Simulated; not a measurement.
Input for the program (plane-wave DFT, PAW):

```yaml
crystal:
  lattice:
    - [0.0, 2.39158, 2.39158]
    - [2.39158, 0.0, 2.39158]
    - [2.39158, 2.39158, 0.0]
  atoms:
    - { symbol: Sc, position: [-0.0616078074, 0.1338445714, -0.0245569874] }
    - { symbol: H, position: [0.25, 0.25, 0.25] }
    - { symbol: H, position: [0.75, 0.75, 0.75] }
basis:
  ecutwfc: 420
kpoints:
  mp_grid: { grid: [14, 14, 14] }
hamiltonian:
  xc: pbe
scf:
  occupations: { method: gaussian, width: 0.1 }
output:
  forces: true
  stress: true
  eigenvalues: true
```

It can be run as
```bash
dft run input.yaml --threads 1 --pin off --backend cpu --events-out ev --progress --plain --runs-dir out  # memory cap (--max-ram) not shown
```

All numbers below come from an electronic-structure code, DFT PBE, scalar-relativistic, plane waves, PAW.

Abridged output (iterations and final results):

```
SCF iter   1: F=—  HF=-2169.027030 eV  |F-HF|=—  |Δ(HF+E_count)|=         —  Δρ=1.95e-3  dr2=5.58e-4  ethr=1.77e-3  ⟨swp⟩=4.1  Hψ=77960  notcnv=0
SCF iter   2: F=—  HF=-2169.026835 eV  |F-HF|=—  |Δ(HF+E_count)|=   1.95e-4  Δρ=1.16e-3  dr2=2.25e-4  ethr=4.29e-6  ⟨swp⟩=1.4  Hψ=27628  notcnv=0
SCF iter   3: F=—  HF=-2169.026983 eV  |F-HF|=—  |Δ(HF+E_count)|=   1.47e-4  Δρ=2.51e-4  dr2=1.91e-5  ethr=1.73e-6  ⟨swp⟩=2.0  Hψ=18471  notcnv=0
SCF iter   4: F=—  HF=-2169.026973 eV  |F-HF|=—  |Δ(HF+E_count)|=   9.80e-6  Δρ=7.70e-5  dr2=1.10e-6  ethr=1.47e-7  ⟨swp⟩=2.0  Hψ=22054  notcnv=0
SCF iter   5: F=-2169.026973 eV  HF=-2169.026973 eV  |F-HF|=4.84e-8  |Δ(HF+E_count)|=   1.74e-7  Δρ=2.09e-5  dr2=9.28e-8  ethr=8.49e-9  ⟨swp⟩=2.7  Hψ=23337  notcnv=0
SCF iter   6: F=-2169.026973 eV  HF=-2169.026973 eV  |F-HF|=4.49e-9  |Δ(HF+E_count)|=   1.29e-8  Δρ=5.50e-6  dr2=7.93e-9  ethr=7.14e-10  ⟨swp⟩=2.6  Hψ=56547  notcnv=0
SCF 1 converged in 6 iterations: F = -2169.026973 eV  dr2 = 7.93e-9
SCF converged after 6 iterations
Free energy (F): -2169.026973 eV
Harris-Foulkes:  -2169.026973 eV  (|F-HF|=4.49e-9)
Internal energy: -2169.022028 eV  (E = F + TS)
E sigma→0 (E₀):  -2169.024500 eV
Entropy (-TS):   -0.004945 eV (-1.648 meV/atom)
Fermi energy:    9.224118 eV
--- Per-component energies (eV) ---
  E_band       = -168.656145
  E_kinetic    = 292.489115
  E_local      = -853.873801  (includes V_loc(G=0)·N_el)
  E_nonlocal   = 84.680439
  E_hartree    = 290.259793
  E_xc         = -124.468416
  E_vxc        = -155.320217  (∫ρ·V_xc dr)
  E_paw        = -956.407120  (= ΣΔE_a)
  E_vpaw       = -117.150986  (= ΣTr[D̂ρ^β])
  E_aug_tail   = -0.002658  (compensation charges beyond the density's cutoff)
  E_ewald      = -901.699379
  E_smearing   = -0.004945  (= −TS)
--- Forces (eV/Å), atoms counted from 1 ---
  atom   1  Sc    -2.20390280     1.89146850    -1.65729911
  atom   2  H      0.65096363    -0.37963340     0.15765567
  atom   3  H      1.55293343    -1.51182812     1.49963680
--- Stress (GPa, compression-positive) ---
        4.475978      -6.264360       5.457748
       -6.264360       5.918440      -4.638440
        5.457748      -4.638440       6.758811
  P = ⅓ Tr σ = 5.7177 GPa (57.177 kbar)
--- Band table (eV; the first three rows and the last of 1376) ---
  k-point 0: bands = ["-40.2630", "-18.7699", "-18.7593", "-18.7514", "0.3554", "7.4624", "10.2085", "10.2259", "11.8167", "11.8418", "12.5431"]
  k-point 1: bands = ["-40.2608", "-18.7783", "-18.7706", "-18.7537", "0.4620", "7.3051", "10.1351", "10.2742", "11.7726", "11.8055", "12.8919"]
  k-point 2: bands = ["-40.2547", "-18.8262", "-18.7781", "-18.7596", "0.7717", "6.8847", "10.0768", "10.3959", "11.6760", "11.7335", "13.6680"]
  k-point 1375: bands = ["-40.2186", "-19.1007", "-18.8134", "-18.7987", "3.2843", "4.6923", "10.0765", "10.2831", "12.4635", "12.6142", "14.4665"]
```

Self-consistency was reached.

Time and hardware: the PBE single point behind this (3 atoms in its input) took 53 s on one thread (processor not recorded). The program was a development build.
